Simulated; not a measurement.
**¹⁷O nuclear quadrupole resonance in YPO4**

Cell: a COD entry, atoms as given.

```cif
data_structure
_symmetry_space_group_name_H-M 'P 1'
_symmetry_Int_Tables_number 1
_cell_length_a 5.7316
_cell_length_b 5.7316
_cell_length_c 5.7316
_cell_angle_alpha 106.051
_cell_angle_beta 106.051
_cell_angle_gamma 116.553
_cell_volume 143.27
loop_
_atom_site_label
_atom_site_type_symbol
_atom_site_fract_x
_atom_site_fract_y
_atom_site_fract_z
_atom_site_occupancy
Y1 Y 0.75000 0.25000 0.50000 1
Y2 Y 0.00000 0.00000 0.00000 1
P3 P 0.50000 0.50000 0.00000 1
P4 P 0.25000 0.75000 0.50000 1
O5 O 0.16610 0.34080 0.82530 1
O6 O 0.09080 0.76550 0.67470 1
O7 O 0.51550 0.34080 0.17470 1
O8 O 0.09080 0.41610 0.32530 1
O9 O 0.58390 0.90920 0.67470 1
O10 O 0.65920 0.83390 0.17470 1
O11 O 0.23450 0.90920 0.32530 1
O12 O 0.65920 0.48450 0.82530 1
```

Sites (sets of like atoms) are named by element and the number of their first atom in this list.

The numbers come from a DFT calculation (PBE, plane waves and PAW, scalar-relativistic, 420 eV cutoff, Γ-centred 5×5×5 k-points, Fermi–Dirac smearing 0.02 eV).

¹⁷O: I = 5/2, Q = -25.58 mb (year-2017 value). Static lattice, zero field.

(1) At which frequencies do the ¹⁷O NQR lines lie?

Answers

(1) For I = 5/2 and η = 0 the lines are 3|C_Q|/20 and twice that; η pulls their ratio below 2.

```json
{"site": "O", "atoms": "5, 6, 7, 8, 9, 10, …", "V_zz (10²¹ V/m²)": "8.81", "C_Q (MHz)": "-5.45", "η": "0.18", "line frequencies (MHz)": "0.847, 1.62"}
```

At O V_zz points along its bond to P (within 4°).

At this cell the PBE pressure is 5 GPa, so with PBE the cell would grow if it were relaxed. The largest force is 0.6 eV/Å, so the atoms aren't at the calculated equilibrium and relaxing them would move these values.

The run took 14 s of wall time (13 s of CPU time) and 0.48 GiB at its peak, on 1 thread of Arm Neoverse V1 (aarch64; 8 cores open to the job, memory cap 2.5 GiB, no GPU), a shared host with a load of 0.4 a core.
